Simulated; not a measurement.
## Field gradients of H2SO4 from run to run

Cell of run 1: a structure deposited in the COD.

```cif
data_H2SO4
_symmetry_space_group_name_H-M 'C2/c'
_symmetry_Int_Tables_number 15
_cell_length_a 8.1310
_cell_length_b 4.7673
_cell_length_c 8.6335
_cell_angle_alpha 90.000
_cell_angle_beta 111.081
_cell_angle_gamma 90.000
loop_
_atom_site_label
_atom_site_type_symbol
_atom_site_symmetry_multiplicity
_atom_site_Wyckoff_symbol
_atom_site_fract_x
_atom_site_fract_y
_atom_site_fract_z
H H 8 f 0.3600 0.8460 0.8740
S S 4 e 0.5000 0.5280 0.7500
O7 O 8 f 0.1680 0.9110 0.8260
O11 O 8 f 0.4770 0.7800 0.8750
```

One atom of each set is listed; the run and its k-mesh use a cell of 14 atoms with edges of 4.71, 4.71, 8.63 Å.

Relaxed positions (PBE, cell held):

H (0.3654, 0.8483, 0.8614)
S (0.5000, 0.5742, 0.7500)
O7 (0.1610, 0.9171, 0.8244)
O11 (0.4884, 0.7721, 0.8896)

All runs are DFT with the program (plane waves and PAW, scalar-relativistic unless spin–orbit coupling is named, Γ-centred meshes, Fermi–Dirac smearing where given) in this cell.

Run 1: PBE, atoms as given; 420 eV, 6×6×3 k-points, smearing 0.02 eV.
Run 2: PBE, atoms relaxed; 420 eV, 6×6×3 k-points, smearing 0.02 eV.
Run 3: r2SCAN, at the relaxed atoms; 500 eV, 6×6×3 k-points, smearing 0.02 eV.

```csv
run,S V_zz (η),O7 V_zz (η),O11 V_zz (η)
1,-7.87 (0.16),12.35 (0.19),18.17 (0.58)
2,-4.67 (0.67),13.46 (0.06),14.93 (0.84)
3,?,?,?
```

V_zz in 10²¹ V/m²; 3 of the 4 sets of like atoms are followed.

(1) Estimate the row of run 3.

Answers

(1) S: -5.01 (0.66); O7: 13.85 (0.06); O11: 15.37 (0.84). It lies nearest to run 2, from whose tensors on these sites it differs by 0.48 at most (largest principal value of the difference, on O11). Taken one at a time, the positions of the atoms (as given or relaxed) move the tensors on these sites by up to 7.35 (largest principal value of the change, on O11), the functional (r2SCAN with its higher cutoff) by 0.48 (O11).

The database positions were far from equilibrium, so the relaxed structure may not be the compound's real one. In runs 1, 3 the atoms aren't at the calculated equilibrium (largest force 9.6, 0.81 eV/Å). The cell isn't the equilibrium one in run 1 (calculated pressure 4 GPa, with larger principal stresses), and the entry's cell may itself be off. Run 1: The database positions are far from the calculated equilibrium, so these values describe the entry as written and may be far from the real compound's.

Timing: 3 timed runs behind this (inputs of 14 atoms) took 11 to 72 s of wall time each, on one thread of Intel Xeon 6975P-C (Granite Rapids). Launch command: `dft run input.yaml --threads 1 --pin off --max-ram 2560MiB --backend cpu --events-out ev --progress --plain --runs-dir out`. The hosts were shared, so the times are rough. The program was a development build.
